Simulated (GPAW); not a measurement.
The system is MnAu.

```xyz
2
Lattice="3.1887 0.0000 0.0000 0.0000 3.1887 0.0000 0.0000 0.0000 3.3099" Properties=species:S:1:pos:R:3 pbc="T T T"
Au    0.0000    0.0000    0.0000
Mn    1.5944    1.5944    1.6549
```

The cell comes from a database or a generator and needn't be the stable form of this composition.

```yaml
Program: GPAW 26.7.0
Task: single point
Functional: PBEsol
Potentials_or_basis: PAW data sets generated in the run's folder for this functional
Cutoff: 600 eV
Basis: pw
k_mesh: 8 × 8 × 8
Occupations: fermi-dirac, width 0.05 eV
Spin: collinear spin, ferromagnetic start
Starting_moments: "[0.0, 4.0] μB"
```

On this cell: pressure -7.0 GPa; largest force under 0.003 eV/Å; net moment 4.08 μB per cell; site moments Au +0.06; Mn +3.79 μB; band gap on the k mesh none (metal or under the smearing width).

The same run follows on a disturbed copy (atoms moved at random, drawn with an rms of 0.05 Å):

```xyz
2
Lattice="3.1887 0.0000 0.0000 0.0000 3.1887 0.0000 0.0000 0.0000 3.3099" Properties=species:S:1:pos:R:3 pbc="T T T"
Au   -0.0587   -0.0205    0.0332
Mn    1.5909    1.5994    1.6663
```

Question: What does the disturbed cell give?

Answer: The energy (extrapolated to zero smearing) moves by +3.7 meV/atom; pressure -6.8 GPa; largest force 0.234 eV/Å; net moment 4.08 μB per cell; site moments Au +0.06; Mn +3.79 μB; band gap on the k mesh none (metal or under the smearing width).

Forces in eV/Å, atoms in the order of the input:
```
Au   0.197  0.092 -0.085
Mn  -0.197 -0.092  0.085
```

Stress tensor (GPa, compression positive):
```
-6.64  0.10 -0.10
 0.10 -6.56 -0.05
-0.10 -0.05 -7.28
```

Caveats: with these Cu and Au data sets, volumes or pressures lay over 1.5 % or 2 GPa off other programs in two to four cells of ten.

Time and hardware: of two timed runs behind this (PBEsol single point; inputs of 2 atoms), the shorter needed 2.2 min of wall time and the longer 7.1 min, on one thread of AMD EPYC 7571. The hosts were shared with other jobs, which can slow a run.
